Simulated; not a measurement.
## Charge transition levels of the F interstitial in GaN, term by term

Method: DFT PBE, scalar-relativistic, plane waves, PAW. Settings: 420 eV cutoff, 2×2×2 k-mesh, shifted by half a step, Gaussian smearing of 0.01 eV, collinear spin in charge 0 alone.

Host crystal, relaxed:

```
Ga N
1.0
     0.00000    2.27424    2.27424
     2.27424    0.00000    2.27424
     2.27424    2.27424    0.00000
Ga N
1 1
Cartesian
  0.0000 0.0000 0.0000
  3.4114 3.4114 3.4114
```

The F interstitial was set at (0.500, 0.500, 0.500) of the host cell, in a supercell of 32 sites (376 Å³), relaxed at fixed cell in each charge q, from a start with the atoms near it displaced at random. In charges 0, -1 some atom moved by up to 2.0 Å, so the relaxed defect can differ in kind from the start: near the site, 4 N at 1.97 Å, 6 Ga at 2.27 Å became 1 Ga at 1.88 Å, 1 Ga at 1.97 Å, 1 N at 2.23 Å, 2 Ga at 2.23 Å, 2 N at 2.41 Å (charge 0); 4 Ga at 1.98 Å, 6 N at 2.38 Å (charge -1). The host's Kohn–Sham gap is 1.54 eV and its static dielectric constant 11.0 (mean). For each charge: the supercell's free energy over the neutral one with q electrons exchanged at the valence band top, F(q) − F(0) + qE_v; the image-charge term; and the term that aligns the potential far from the defect with the host's.

| q | F(q) − F(0) + qE_v (eV) | image charge (eV) | alignment (eV) |
| --- | --- | --- | --- |
| 0 | 0.000 | 0.000 | 0.000 |
| -1 | -0.075 | 0.262 | -0.307 |

Task: Add the terms and find the levels between neighbouring charges, ε(q/q′) = [A(q′) − A(q)]/(q − q′), with and without the two corrections.

Result: A(q): 0.000 eV for 0, -0.121 eV for -1.
```json
{"level": "(0/-1)", "corrected (eV over E_v)": "-0.12", "uncorrected (eV)": "-0.07"}
```

As a check, a point charge in a simple cubic cell of this volume has q²αe²/(2εL) = 0.257 q² eV (e² = 14.40 eV Å, α = 2.837, L = 7.22 Å); the shape of the real cell can change it somewhat. The term grows as q², so it pushes donor levels down and acceptor levels up. The program doubts the alignment for q = -1, so levels beside it are uncertain by about that term.

Task: Which of these charges is lowest with the Fermi level at the valence band top, at mid-gap and at the conduction band bottom?

Result: The line A(q) + qE_F that lies lowest gives the charge: -1 at E_F = 0.00 eV, -1 at E_F = 0.77 eV, -1 at E_F = 1.54 eV. (0/-1) falls outside this Kohn–Sham gap, so the change of charge isn't reached within it; the real gap is usually wider and may hold a localised level, while a level that comes from a carrier in the host's bands only marks the band edge and moves with it. Without the alignment that the program doubts, the level (0/-1) would lie at 0.19 eV, inside the gap, so these runs don't decide whether the defect changes charge there. Charges beyond those computed could lie lower near the band edges.

Task: The neutral defect forms at 1.66 eV with atoms taken from and returned to the elements. What are the formation energies at those three Fermi levels, and what share of sites would hold the defect at 1200 K with E_F at mid-gap, if the host still stood at that temperature?

Result: E_f = E_f(0) + A(q) + qE_F = 1.54, 0.77, 0.00 eV. In the dilute limit the share is exp(−E_f/k_BT) = exp(−0.768/0.1034) = 6.0×10⁻⁴, leaving out degeneracy and vibrational entropy. A negative value marks a Fermi level that can't be reached at these chemical potentials: the defect would form first and pull it back. This is the F-rich limit; a poorer supply of F, or a competing compound of it, raises E_f. The small cell and the narrow Kohn–Sham gap leave errors of tenths of an eV or more, which change the share by orders of magnitude.

This zinc-blende form isn't the usual stable structure of the compound.

Run times: 6 of the runs behind this (inputs of 2 to 33 atoms) took 3.8 s to 19 min of wall time each (median 17 s), on 1 to 4 threads of Arm Neoverse N1 or Arm Neoverse V2 (where recorded). For example: PBE single point (32 atoms), 6 s on 4 threads; PBE relaxation (2 runs, 33 atoms), 2.8 to 19 min each on 4 threads. Launch command of the longest: `dft run input.yaml --threads 4 --pin off --max-ram 10240MiB --backend cpu --events-out ev --progress --plain --runs-dir out`. This isn't a like-for-like benchmark. Some machines were shared, so the times are rough. The program was a development build.
